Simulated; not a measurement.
VClO:

```
CELL_PARAMETERS angstrom
3.30000 0.00000 0.00000
0.00000 3.78000 0.00000
0.00000 0.00000 7.91000
ATOMIC_POSITIONS crystal
V 0.50000 0.00000 0.88520
V 0.00000 0.50000 0.11480
Cl 0.00000 0.00000 0.67210
Cl 0.50000 0.50000 0.32790
O 0.00000 0.00000 0.04580
O 0.50000 0.50000 0.95420
```

Alike in all runs: program unnamed; functional PBEsol; potentials or basis built-in PAW; cutoff 420 eV (not typed: the program's choice for these potentials); k mesh 7 × 6 × 3; occupations fermi-dirac, width 0.05 eV.

The same cell was started in several ways:

| start | free energy over the lowest (meV/atom) | net moment (μB) | site or absolute moments (μB) | gap |
| --- | --- | --- | --- | --- |
| collinear spin, ferromagnetic start of up to 4 μB; fixed moment 8 | 1434.8 | 8.00 | V +2.01; Cl +0.39; O +0.54 | - |
| collinear spin, ferromagnetic start of up to 1.5 μB; fixed moment 3 | 71.5 | 3.00 | V +1.13; Cl -0.00; O -0.02 | - |
| collinear spin, ferromagnetic start of up to 0.5 μB; fixed moment 1 | 150.5 | 1.00 | V +0.36; Cl +0.01; O +0.00 | - |
| collinear spin, ferromagnetic start of up to 3 μB; fixed moment 6 | 614.0 | 6.00 | V +1.77; Cl +0.22; O +0.23 | - |
| collinear spin, ferromagnetic start of up to 2.5 μB; fixed moment 5 | 279.8 | 5.00 | V +1.64; Cl +0.13; O +0.07 | - |
| collinear spin, ferromagnetic start of up to 1 μB; fixed moment 2 | 122.0 | 2.00 | V +0.74; Cl +0.01; O +0.00 | - |
| collinear spin, program default start; fixed moment 0 | 177.6 | 0.00 | - | - |
| collinear spin, ferromagnetic start of up to 2 μB; fixed moment 4 | 0.0 | 4.00 | V +1.50; Cl -0.01; O -0.02 | - |

All polarised runs hold their moment fixed, so the table maps the energy against it. A still lower state may exist.

Caveats: the total moment is fixed, so each spin has its own Fermi level; the magnetic or orbital state may not be the lowest (some runs).

Time and hardware: 8 timed runs behind this (PBEsol single point; inputs of 6 atoms) needed 6.1 to 22 s of wall time each (median 13 s), on 2 threads of Arm Neoverse V1. Launch command: `dft run input.yaml --threads 2 --pin off --max-ram 5632MiB --backend cpu --events-out ev --progress --plain --runs-dir out`. The hosts were shared, so the times are rough. The program was a development build.
